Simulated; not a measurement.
**CaPb3: a single-point run**

Wanted: a converged single-point run for CaPb3, and a check of what comes out. The structure is shown as the input types it.

Program: an electronic-structure code. Level of theory: DFT, PBE, all-electron LAPW, scalar-relativistic. These are calculated values, not measurements.

**1. The starting structure**

It takes space group Pm-3m (No. 221, cubic). Conventional cell: a = 4.891 Å, b = 4.891 Å, c = 4.891 Å, α = 90.00°, β = 90.00°, γ = 90.00°. Ca (site symmetry m-3m) is surrounded by 12 Pb at 3.46 Å. Pb (site symmetry 4/mmm) is surrounded by 4 Ca at 3.46 Å and 8 Pb at 3.46 Å.

Structure file:

```cif
data_structure
_symmetry_space_group_name_H-M 'Pm-3m'
_symmetry_Int_Tables_number 221
_cell_length_a 4.8910
_cell_length_b 4.8910
_cell_length_c 4.8910
_cell_angle_alpha 90.000
_cell_angle_beta 90.000
_cell_angle_gamma 90.000
_cell_volume 117.00
loop_
_atom_site_label
_atom_site_type_symbol
_atom_site_symmetry_multiplicity
_atom_site_Wyckoff_symbol
_atom_site_fract_x
_atom_site_fract_y
_atom_site_fract_z
_atom_site_occupancy
Ca1 Ca 1 a 0.00000 0.00000 0.00000 1
Pb1 Pb 3 c 0.00000 0.50000 0.50000 1
```

**2. Input and run**

Contents of input.yaml:

```yaml
crystal:
  lattice:
    - [4.891, 0.0, 0.0]
    - [0.0, 4.891, 0.0]
    - [0.0, 0.0, 4.891]
  atoms:
    - { symbol: Ca, position: [0.0, 0.0, 0.0] }
    - { symbol: Pb, position: [0.0, 0.5, 0.5] }
    - { symbol: Pb, position: [0.5, 0.0, 0.5] }
    - { symbol: Pb, position: [0.5, 0.5, 0.0] }
kpoints:
  mp_grid: { grid: [7, 7, 7] }
  band_path:
    path:
      - [0.0, 0.0, 0.0]
      - [0.0, 0.5, 0.0]
      - [0.5, 0.5, 0.0]
      - [0.0, 0.0, 0.0]
      - [0.5, 0.5, 0.5]
      - [0.0, 0.5, 0.0]
      - [0.5, 0.5, 0.5]
      - [0.5, 0.5, 0.0]
    npoints: 14
scf:
  occupations: { method: fixed }
  max_iter: 80
hamiltonian:
  xc: pbe
  pseudopotentials: { kind: all_electron, lapw: { basis_error: 0.001 } }
output:
  forces: true
  stress: true
  eigenvalues: true
  populations: true
```

Launch:

```
$ dft run input.yaml --threads 1 --pin off --max-ram 4096MiB --backend cpu --events-out ev --progress --plain --runs-dir out
```

**Question.** How will this run end, and is anything wrong with its input?

This run ends as converged, with warnings (band overlap at count, metallic iterate, unresolved pair at count). Its log warns: «a fill by count may have filled part of one level: at k-index 10 the highest filled band, 14.386453 eV, and the lowest empty band, 14.386453 eV ...»

Look at the input: scf.occupations.method is fixed; scf.occupations.width is missing. What could go wrong: fixed occupations where they can't hold. It still converged here, which does not make the setting sound.

Run again and compare: set scf.occupations.method to fermi_dirac and scf.occupations.width to 0.03.

Timing: of two timed runs behind this (inputs of 4 atoms), the shorter needed 62 s of wall time and the longer 1.7 min, on one thread of Arm Neoverse V2. The hosts were shared with other jobs. The program was a development build.
